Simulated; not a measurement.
# Sn2Ir (Fm-3m): reference runs

Aim: a first look at Sn2Ir with PBE, on the cell as given and on a disturbed one.

All numbers are computed with an electronic-structure code; they aren't measurements. Logs are shortened: lines on timing, memory, paths and dates and some standing lists are left out, and cuts for length are marked.

### Step 1. The structure

The structure is cubic, space group Fm-3m (No. 225). The conventional cell has a = 6.338 Å, b = 6.338 Å, c = 6.338 Å, α = 90.00°, β = 90.00°, γ = 90.00°. Ir (site symmetry m-3m) is surrounded by 8 Sn at 2.74 Å. Around Sn (site symmetry -43m) lie 4 Ir at 2.74 Å.

### Step 2. Single point, PBE

input.yaml reads:

```yaml
crystal:
  lattice:
    - [0.0, 3.169, 3.169]
    - [3.169, 0.0, 3.169]
    - [3.169, 3.169, 0.0]
  atoms:
    - { symbol: Ir, position: [0.0, 0.0, 0.0] }
    - { symbol: Sn, position: [0.75, 0.75, 0.75] }
    - { symbol: Sn, position: [0.25, 0.25, 0.25] }
kpoints:
  mp_grid: { grid: [7, 7, 7] }
scf:
  occupations: { method: fermi_dirac, width: 0.05 }
hamiltonian:
  xc: pbe
  pseudopotentials: { kind: all_electron, lapw: { basis_error: 0.001 } }
output:
  forces: true
  stress: true
  eigenvalues: true
  populations: true
```

Potentials or basis: all-electron LAPW, scalar-relativistic.

Command:

```
$ dft run input.yaml --threads 2 --pin off --max-ram 6144MiB --backend cpu --events-out ev --progress --plain --runs-dir out
```

The program printed:

```text
Warning: RAYON_NUM_THREADS=2 ignored (pool sized by the plan → 2); use --threads N
Ir: projections on atomic orbitals take those of the free atom 1s2 2s2 2p6 3s2 3p6 3d10 4s2 4p6 4d10 4f14 5s2 5p6 5d7 6s2, of charge +0.00 (hamiltonian.pseudopotentials.projection_atoms)
Sn: projections on atomic orbitals take those of the free atom 1s2 2s2 2p6 3s2 3p6 3d10 4s2 4p6 4d10 5s2 5p2, of charge +0.00 (hamiltonian.pseudopotentials.projection_atoms)
LAPW: plane waves up to 8.458 Å⁻¹, error target 1.0e-3 eV per atom; small_component_spin mean_spin; Sn in spheres of 1.366 Å, 22 of its electrons in bands, Dirac shells []; Ir in spheres of 1.378 Å, 41 of its electrons in bands, Dirac shells [] (how accurate: hamiltonian.pseudopotentials.lapw.basis_error, Limitations)
Engine: dft, aarch64-unknown-linux-gnu
Pseudopotentials: kind: all_electron
Pseudopotential: Ir, LAPW, valence charge 41, lapw/all_electron/scalar/gaussian/Ir, Koelling and Harmon's equation, gaussian nucleus
Pseudopotential: Sn, LAPW, valence charge 22, lapw/all_electron/scalar/gaussian/Sn, Koelling and Harmon's equation, gaussian nucleus
Functional definition: PBE
  parameter kappa = 0.804
  parameter beta = 0.06672455060314922
  exchange = pbe_x(kappa = kappa, mu = beta*pi^2/3)
  correlation = pbe_c(beta = beta)
Crystal: 3 atoms, lattice volume = 63.650 Å³
Basis set: ecut = 272.5829104999683 eV, 645 PW (Γ), exchange–correlation at level 2
Bands: 51, of which v1, the nominal top of the filled ones, is band 43 counted from 1 (42 counted from 0)
Symmetry: 48 space group operations
Space group: Fm-3m (ITA 225), of the structure as read, at distance tolerance 4.0e-5 Å
k-points: 20 of 343
Non-local potential: Ir, projectors of the file, none
Non-local potential: Sn, projectors of the file, none
Initial density: superposition of atomic densities (chi_scale 0.1, normalization cell, long waves kept (reshape's long-wave potential 0.00 eV rms))
Initial wavefunctions: plane waves of lowest kinetic energy (no species holds an atomic orbital)
Functional: x = pbe(κ = 0.804, μ = 0.2195149727645171), c = pbe(β = 0.06672455060314922)
iter 1 solved again at ethr=3.70e-3 eV; its pass at ethr=1.00e-1 eV (dr2=3.15e0 eV) is discarded
SCF iter   1: F=—  HF=-821206.650525 eV  |F-HF|=—  |Δ(HF+E_count)|=         —  Δρ=4.45e-2  dr2=3.15e0  ethr=3.70e-3  ⟨swp⟩=2.0  Hψ=6349  notcnv=0
preconditioner: auto → LDOS  [metal: Δε(μ)=0.101 eV  Ē_g=19.087 eV  σ=0.050 eV  W_gap=0.45  n_scr=26 (ndim 8)  ℏωp=28.3 eV  f_vac=0.062  D(μ)=1.69/eV (n_scr^D=14)  β→1.0]
iter 2 solved again at ethr=4.57e-5 eV; its pass at ethr=3.70e-3 eV (dr2=3.89e-2 eV) is discarded
SCF iter   2: F=—  HF=-821205.681916 eV  |F-HF|=—  |Δ(HF+E_count)|=   9.69e-1  Δρ=8.54e-3  dr2=3.91e-2  ethr=4.57e-5  ⟨swp⟩=2.0  Hψ=5164  notcnv=0
SCF iter   3: F=—  HF=-821205.645524 eV  |F-HF|=—  |Δ(HF+E_count)|=   3.64e-2  Δρ=4.40e-3  dr2=2.62e-2  ethr=4.57e-5  ⟨swp⟩=2.9  Hψ=3151  notcnv=0
SCF iter   4: F=—  HF=-821205.622241 eV  |F-HF|=—  |Δ(HF+E_count)|=         —  Δρ=8.81e-4  dr2=1.10e-3  ethr=3.09e-5  ⟨swp⟩=2.0  Hψ=2912  notcnv=0
the basis was enlarged: its passes take 422.0 KiB over the memory plan, 2 of 2 planned eigensolver slots
SCF iter   5: F=—  HF=-821205.620248 eV  |F-HF|=—  |Δ(HF+E_count)|=   1.99e-3  Δρ=2.33e-4  dr2=4.12e-5  ethr=1.30e-6  ⟨swp⟩=2.0  Hψ=2910  notcnv=0
SCF iter   6: F=—  HF=-821205.620228 eV  |F-HF|=—  |Δ(HF+E_count)|=   1.97e-5  Δρ=9.39e-5  dr2=2.83e-6  ethr=4.85e-8  ⟨swp⟩=2.0  Hψ=2910  notcnv=0
SCF iter   7: F=—  HF=-821205.620227 eV  |F-HF|=—  |Δ(HF+E_count)|=   1.22e-6  Δρ=3.13e-5  dr2=2.97e-7  ethr=3.33e-9  ⟨swp⟩=2.0  Hψ=2910  notcnv=0
SCF iter   8: F=-821205.620228 eV  HF=-821205.620228 eV  |F-HF|=2.84e-8  |Δ(HF+E_count)|=   4.43e-7  Δρ=8.42e-6  dr2=2.26e-8  ethr=3.49e-10  ⟨swp⟩=3.0  Hψ=3016  notcnv=0
SCF 1 converged in 8 iterations: F = -821205.620228 eV  dr2 = 2.26e-8
SCF converged after 8 iterations
Free energy (F): -821205.620228 eV
Harris-Foulkes:  -821205.620228 eV  (|F-HF|=2.84e-8)
Internal energy: -821205.612570 eV  (E = F + TS)
E sigma→0 (E₀):  -821205.616399 eV
Entropy (-TS):   -0.007657 eV (-2.552 meV/atom)
Fermi energy:    18.707473 eV
--- Per-component energies (eV) ---
  E_band       = -4541.230548
  E_kinetic    = 902396.880461
  E_xc         = -18474.792469
  E_electrostatic = -1705127.700562  (all electrons and nuclei)
  E_smearing   = -0.007657  (= −TS)
  E_closure    = 0.000000  (closes the sum)
  E_atoms      = -821187.963902  (free atoms, spherical and without spin; not in F)
  Σ components = -821205.620228   (vs F -821205.620228, Δ=0.00e0)
  Basis errors (estimates in eV, not in F): energy 3.5e-4 per atom: plane waves 3.1e-4 (1.7e-4 summed), levels above the bands 1.3e-78, relativity 5.7e-8, radial functions 3.5e-5, core shells 2.5e-7; eigenvalues (radial functions only) 1.5e-6; not estimated: angular momenta, meshes, grids; target (lapw.basis_error) 1.0e-3; muffin-tin radii Sn 1.366 Å, Ir 1.378 Å
--- Forces (eV/Å), atoms counted from 1 ---
  atom   1  Ir    -0.00000000     0.00000000    -0.00000000
  atom   2  Sn     0.00000000    -0.00000000     0.00000000
  atom   3  Sn     0.00000000     0.00000000     0.00000000
  max |Σ_I F_I| component: 4.63e-17 eV/Å
--- Stress (GPa, compression-positive) ---
        5.265082       0.000000      -0.000000
        0.000000       5.265082       0.000000
       -0.000000       0.000000       5.265082
  P = ⅓ Tr σ = 5.2651 GPa (52.651 kbar)
--- Band table (eV; the first three rows and the last of 20) ---
  k-point 0: bands = ["-265.5163", "-265.5163", "-265.5163", "-265.4702", "-265.4702", "-110.6023", "-110.6017", "-72.8207", "-66.3943", "-66.3943", "-66.3943", "-66.3906", "-66.3906", "-66.3906", "-37.2116", "-37.1775", "-37.1775", "-37.1775", "-37.1509", "-37.1509", "-37.1509", "-29.7585", "-29.7585", "-29.7585", "-2.8528", "-2.8528", "-2.7344", "-2.7344", "-2.7344", "-2.5758", "-2.5758", "-2.5758", "-2.4418", "-2.4418", "7.1602", "14.3111", "14.3111", "14.3111", "16.5408", "16.5558", "16.5558", "22.3326", "22.3326", "22.3326", "22.6594", "22.6594", "22.6594", "23.3006", "23.3006", "23.3006", "24.5494"]
  k-point 1: bands = ["-265.5163", "-265.5163", "-265.5163", "-265.4702", "-265.4702", "-110.6022", "-110.6018", "-72.8207", "-66.3941", "-66.3941", "-66.3941", "-66.3908", "-66.3908", "-66.3908", "-37.2116", "-37.1775", "-37.1775", "-37.1775", "-37.1509", "-37.1509", "-37.1509", "-29.7588", "-29.7586", "-29.7586", "-2.8328", "-2.8328", "-2.7324", "-2.7264", "-2.7264", "-2.5831", "-2.5831", "-2.5805", "-2.4629", "-2.4629", "7.4127", "13.4695", "14.4374", "14.4374", "16.4680", "16.4680", "17.4802", "19.8407", "21.2194", "21.2194", "22.4636", "22.8862", "22.8862", "23.8884", "24.2121", "24.2121", "26.7769"]
  k-point 2: bands = ["-265.5163", "-265.5163", "-265.5163", "-265.4702", "-265.4702", "-110.6022", "-110.6018", "-72.8207", "-66.3936", "-66.3936", "-66.3936", "-66.3913", "-66.3913", "-66.3912", "-37.2116", "-37.1775", "-37.1775", "-37.1775", "-37.1509", "-37.1509", "-37.1509", "-29.7594", "-29.7586", "-29.7586", "-2.7767", "-2.7767", "-2.7192", "-2.7039", "-2.7039", "-2.6041", "-2.6041", "-2.6002", "-2.5213", "-2.5213", "8.1413", "12.1740", "14.7181", "14.7181", "16.3856", "16.3856", "17.2352", "19.2148", "19.8795", "19.8795", "21.7374", "22.9003", "22.9003", "24.6880", "25.7376", "25.7376", "30.1458"]
  k-point 19: bands = ["-265.5163", "-265.5163", "-265.5163", "-265.4702", "-265.4702", "-110.6020", "-110.6020", "-72.8208", "-66.3947", "-66.3944", "-66.3929", "-66.3919", "-66.3904", "-66.3902", "-37.2116", "-37.1775", "-37.1775", "-37.1775", "-37.1509", "-37.1509", "-37.1509", "-29.7596", "-29.7593", "-29.7588", "-2.7604", "-2.7493", "-2.7231", "-2.6922", "-2.6534", "-2.6469", "-2.6227", "-2.5994", "-2.5566", "-2.5350", "10.8321", "10.9229", "13.1679", "14.1315", "15.9919", "16.0008", "16.5206", "16.8734", "17.8959", "21.3755", "22.7497", "24.0728", "25.2646", "25.4655", "27.6061", "29.4228", "29.8513"]
--- Löwdin populations: 3 sites ---
  site symbol       q [e]
     0     Ir     76.9335
     1     Sn     49.9281
     2     Sn     49.9281
  spilling = 0.001188 (of n_electrons = 177.000000)
```

populations.tsv:

```text
# site	symbol	l	j	q
# orbitals = lowdin
# n_electrons = 177.000000
# spilling = 0.001188
# projection_atom_Ir: 1s2 2s2 2p6 3s2 3p6 3d10 4s2 4p6 4d10 4f14 5s2 5p6 5d7 6s2
# projection_atom_Sn: 1s2 2s2 2p6 3s2 3p6 3d10 4s2 4p6 4d10 5s2 5p2
0	Ir	0_1S	-	1.999999
0	Ir	0_2S	-	1.999976
0	Ir	0_3S	-	1.999700
0	Ir	0_4S	-	1.997061
0	Ir	0_5S	-	1.961565
0	Ir	0_6S	-	0.721780
0	Ir	1_2P	-	6.000000
0	Ir	1_3P	-	5.999998
0	Ir	1_4P	-	5.999898
0	Ir	1_5P	-	5.989555
0	Ir	2_3D	-	10.000000
0	Ir	2_4D	-	9.999971
0	Ir	2_5D	-	8.264087
0	Ir	3_4F	-	13.999936
1	Sn	0_1S	-	1.999999
1	Sn	0_2S	-	1.999957
1	Sn	0_3S	-	1.999350
1	Sn	0_4S	-	1.990880
1	Sn	0_5S	-	1.402880
1	Sn	1_2P	-	6.000000
1	Sn	1_3P	-	5.999958
1	Sn	1_4P	-	5.995113
1	Sn	1_5P	-	2.546511
1	Sn	2_3D	-	9.999999
1	Sn	2_4D	-	9.993430
2	Sn	0_1S	-	1.999999
2	Sn	0_2S	-	1.999957
2	Sn	0_3S	-	1.999350
2	Sn	0_4S	-	1.990880
2	Sn	0_5S	-	1.402880
2	Sn	1_2P	-	6.000000
2	Sn	1_3P	-	5.999958
2	Sn	1_4P	-	5.995113
2	Sn	1_5P	-	2.546511
2	Sn	2_3D	-	9.999999
2	Sn	2_4D	-	9.993430
```

Wall time 9.2 s (2 threads of Arm Neoverse V2, shared host); peak memory 0.42 GiB.

Results:

| Property | Result |
| --- | --- |
| Free energy | -821205.6202 eV |
| Pressure | 5.3 GPa |
| Band gap on the k mesh | none (metal or under the smearing width) |

Levels at points of the mesh, in eV from the Fermi level:
```csv
k point,band 39,band 40,band 41,band 42,band 43,band 44,band 45,band 46,band 47,band 48
"(0.00, 0.00, 0.00)",-2.17,-2.15,-2.15,3.63,3.63,3.63,3.95,3.95,3.95,4.59
```

### Step 3. Single point, PBE (atoms moved at random, drawn with an rms of 0.05 Å)

Changes to input.yaml since step 2:

```diff
@@ -6,5 +6,5 @@
   atoms:
-    - { symbol: Ir, position: [0.0, 0.0, 0.0] }
-    - { symbol: Sn, position: [0.75, 0.75, 0.75] }
-    - { symbol: Sn, position: [0.25, 0.25, 0.25] }
+    - { symbol: Ir, position: [-0.014334, 0.012736, -0.00451] }
+    - { symbol: Sn, position: [0.759285, 0.747692, 0.736203] }
+    - { symbol: Sn, position: [0.247168, 0.257544, 0.245943] }
 kpoints:
```

Potentials or basis: all-electron LAPW, scalar-relativistic.

Command:

```
$ dft run input.yaml --threads 2 --pin off --max-ram 6144MiB --backend cpu --events-out ev --progress --plain --runs-dir out
```

The program printed:

```text
Warning: RAYON_NUM_THREADS=2 ignored (pool sized by the plan → 2); use --threads N
Ir: projections on atomic orbitals take those of the free atom 1s2 2s2 2p6 3s2 3p6 3d10 4s2 4p6 4d10 4f14 5s2 5p6 5d7 6s2, of charge +0.00 (hamiltonian.pseudopotentials.projection_atoms)
Sn: projections on atomic orbitals take those of the free atom 1s2 2s2 2p6 3s2 3p6 3d10 4s2 4p6 4d10 5s2 5p2, of charge +0.00 (hamiltonian.pseudopotentials.projection_atoms)
LAPW: plane waves up to 8.666 Å⁻¹, error target 1.0e-3 eV per atom; small_component_spin mean_spin; Sn in spheres of 1.339 Å, 22 of its electrons in bands, Dirac shells []; Ir in spheres of 1.351 Å, 41 of its electrons in bands, Dirac shells [] (how accurate: hamiltonian.pseudopotentials.lapw.basis_error, Limitations)
Engine: dft, aarch64-unknown-linux-gnu
Pseudopotentials: kind: all_electron
Pseudopotential: Ir, LAPW, valence charge 41, lapw/all_electron/scalar/gaussian/Ir, Koelling and Harmon's equation, gaussian nucleus
[... 59 lines left out ...]
  k-point 1: bands = ["-265.5222", "-265.5209", "-265.5181", "-265.4750", "-265.4742", "-110.6027", "-110.6012", "-72.8259", "-66.4077", "-66.3968", "-66.3932", "-66.3894", "-66.3856", "-66.3822", "-37.2157", "-37.1857", "-37.1817", "-37.1780", "-37.1567", "-37.1549", "-37.1545", "-29.7830", "-29.7638", "-29.7471", "-2.8357", "-2.8333", "-2.7328", "-2.7297", "-2.7267", "-2.5858", "-2.5833", "-2.5792", "-2.4635", "-2.4619", "7.4111", "13.4415", "14.4273", "14.4738", "16.4519", "16.4528", "17.4891", "19.7692", "21.1463", "21.2995", "22.4845", "22.8214", "22.9700", "23.9021", "24.1956", "24.2636", "26.7562"]
  k-point 2: bands = ["-265.5222", "-265.5209", "-265.5181", "-265.4750", "-265.4742", "-110.6027", "-110.6012", "-72.8260", "-66.4077", "-66.3967", "-66.3931", "-66.3896", "-66.3857", "-66.3823", "-37.2157", "-37.1857", "-37.1818", "-37.1780", "-37.1567", "-37.1549", "-37.1545", "-29.7834", "-29.7640", "-29.7471", "-2.7804", "-2.7775", "-2.7201", "-2.7079", "-2.7048", "-2.6067", "-2.6040", "-2.5985", "-2.5212", "-2.5198", "8.1489", "12.1502", "14.7434", "14.7490", "16.3488", "16.3694", "17.1736", "19.2177", "19.7706", "19.9642", "21.7678", "22.8173", "23.0040", "24.7114", "25.6989", "25.7716", "30.1489"]
  k-point 171: bands = ["-265.5222", "-265.5209", "-265.5181", "-265.4750", "-265.4742", "-110.6027", "-110.6012", "-72.8260", "-66.4076", "-66.3966", "-66.3929", "-66.3899", "-66.3855", "-66.3824", "-37.2157", "-37.1857", "-37.1818", "-37.1780", "-37.1567", "-37.1549", "-37.1544", "-29.7829", "-29.7643", "-29.7481", "-2.7232", "-2.6915", "-2.6911", "-2.6771", "-2.6669", "-2.6393", "-2.6367", "-2.6301", "-2.6083", "-2.5817", "9.6173", "10.7781", "14.4859", "15.0357", "15.5459", "16.3928", "16.6701", "17.9704", "18.4974", "20.3506", "22.0982", "23.2986", "23.8011", "25.9732", "27.0935", "27.4629", "29.8786"]
--- Löwdin populations: 3 sites ---
  site symbol       q [e]
     0     Ir     76.9324
     1     Sn     49.9286
     2     Sn     49.9289
  spilling = 0.001187 (of n_electrons = 177.000000)
```

populations.tsv:

```text
# site	symbol	l	j	q
# orbitals = lowdin
# n_electrons = 177.000000
# spilling = 0.001187
# projection_atom_Ir: 1s2 2s2 2p6 3s2 3p6 3d10 4s2 4p6 4d10 4f14 5s2 5p6 5d7 6s2
# projection_atom_Sn: 1s2 2s2 2p6 3s2 3p6 3d10 4s2 4p6 4d10 5s2 5p2
0	Ir	0_1S	-	1.999999
0	Ir	0_2S	-	1.999976
0	Ir	0_3S	-	1.999699
0	Ir	0_4S	-	1.997047
0	Ir	0_5S	-	1.961403
0	Ir	0_6S	-	0.721542
0	Ir	1_2P	-	6.000000
0	Ir	1_3P	-	5.999998
0	Ir	1_4P	-	5.999897
0	Ir	1_5P	-	5.989491
0	Ir	2_3D	-	10.000000
0	Ir	2_4D	-	9.999971
0	Ir	2_5D	-	8.263399
0	Ir	3_4F	-	13.999936
1	Sn	0_1S	-	1.999999
1	Sn	0_2S	-	1.999957
1	Sn	0_3S	-	1.999345
1	Sn	0_4S	-	1.990810
1	Sn	0_5S	-	1.402084
1	Sn	1_2P	-	6.000000
1	Sn	1_3P	-	5.999958
1	Sn	1_4P	-	5.995078
1	Sn	1_5P	-	2.547962
1	Sn	2_3D	-	9.999999
1	Sn	2_4D	-	9.993370
2	Sn	0_1S	-	1.999999
2	Sn	0_2S	-	1.999957
2	Sn	0_3S	-	1.999347
2	Sn	0_4S	-	1.990838
2	Sn	0_5S	-	1.401974
2	Sn	1_2P	-	6.000000
2	Sn	1_3P	-	5.999958
2	Sn	1_4P	-	5.995098
2	Sn	1_5P	-	2.548361
2	Sn	2_3D	-	9.999999
2	Sn	2_4D	-	9.993416
```

Wall time 2.3 min (2 threads of Arm Neoverse V2, shared host); peak memory 1.1 GiB.

Results:

- Free energy: -821205.5899 eV
- Pressure: 5.6 GPa
- Largest force: 0.588 eV/Å
- Band gap on the k mesh: none (metal or under the smearing width)

Forces on the atoms (eV/Å):
```
Ir  -0.411  0.349  0.163
Sn   0.548 -0.196 -0.085
Sn  -0.137 -0.153 -0.078
```

Stress tensor (GPa, compression positive):
```
 5.67 -0.08  0.03
-0.08  5.48 -1.06
 0.03 -1.06  5.52
```

The run has no spin-orbit coupling, so splittings on Ir are missing.
